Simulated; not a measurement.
Density of states of MnAl₁₂ (Im-3, a = 7.422 Å, b = 7.422 Å, c = 7.422 Å, α = 90.00°, β = 90.00°, γ = 90.00°), in states per eV and primitive cell, averaged over bins of 0.5 eV. Method: DFT PBEsol, scalar-relativistic, plane waves, PAW.

Plane waves to 420 eV, a k mesh through Γ of 8×8×8 on the computed 13-atom cell and Gaussian smearing (0.10 eV); no spin polarisation.

The cell is relaxed at this level. The states (both spins) are summed by tetrahedra on a 12×12×12 mesh at the self-consistent density. Energies are bin centres; the table starts no lower than −8 eV and ends at 6 eV, or lower where the solved bands end.

It is a metal at this level.

```
E − E_F (eV) total Al 3p Al 3s Mn 3d Mn 4s
       -7.80   2.53   1.63   0.84   0.02   0.03
       -7.30   3.02   1.98   0.96   0.03   0.03
       -6.80   2.89   1.90   0.91   0.04   0.03
       -6.30   3.47   2.26   1.09   0.06   0.03
       -5.80   3.55   2.26   1.15   0.09   0.03
       -5.30   3.81   2.42   1.20   0.14   0.03
       -4.80   4.11   2.60   1.21   0.23   0.03
       -4.30   3.86   2.53   1.03   0.23   0.03
       -3.80   4.55   3.01   1.11   0.34   0.04
       -3.30   4.91   3.30   1.02   0.49   0.04
       -2.80   5.74   3.58   1.18   0.86   0.04
       -2.30   5.30   3.13   0.97   1.05   0.05
       -1.80   6.83   3.83   0.90   1.93   0.03
       -1.30   7.08   3.64   0.96   2.28   0.05
       -0.80   9.52   4.34   1.08   3.80   0.03
       -0.30   4.39   2.52   0.71   0.99   0.01
        0.20   3.50   1.91   0.72   0.70   0.01
        0.70   5.61   2.54   1.24   1.37   0.09
        1.20   7.33   3.44   1.87   1.30   0.12
        1.70   5.24   2.58   1.40   0.75   0.09
        2.20   6.62   3.55   1.54   0.87   0.10
        2.70   6.84   3.80   1.60   0.59   0.15
        3.20   6.04   3.36   1.43   0.38   0.14
        3.70   6.88   4.00   1.50   0.30   0.20
        4.20   6.31   3.70   1.26   0.19   0.16
        4.70   6.22   3.55   1.18   0.13   0.14
        5.20   5.90   3.28   1.15   0.10   0.11
        5.70   6.54   3.54   1.17   0.08   0.13
```

The columns after the total are the Löwdin projections on the occupied valence shells of the potentials. The rest of the total lies in shells that are empty in the free atom, which aren't projected, and between the atoms.

Spin polarisation was left out, and a magnetic state may lie lower.

A ferromagnetic start lost its moments in a first run, so spin was left out; other magnetic orders weren't tried.

Whether MnAl12 exists in this form wasn't checked.

Cost: 1 run of about 1.3 core-minutes, on Oxide Virtual Turin-like Processor (Zen 5) (shared hosts).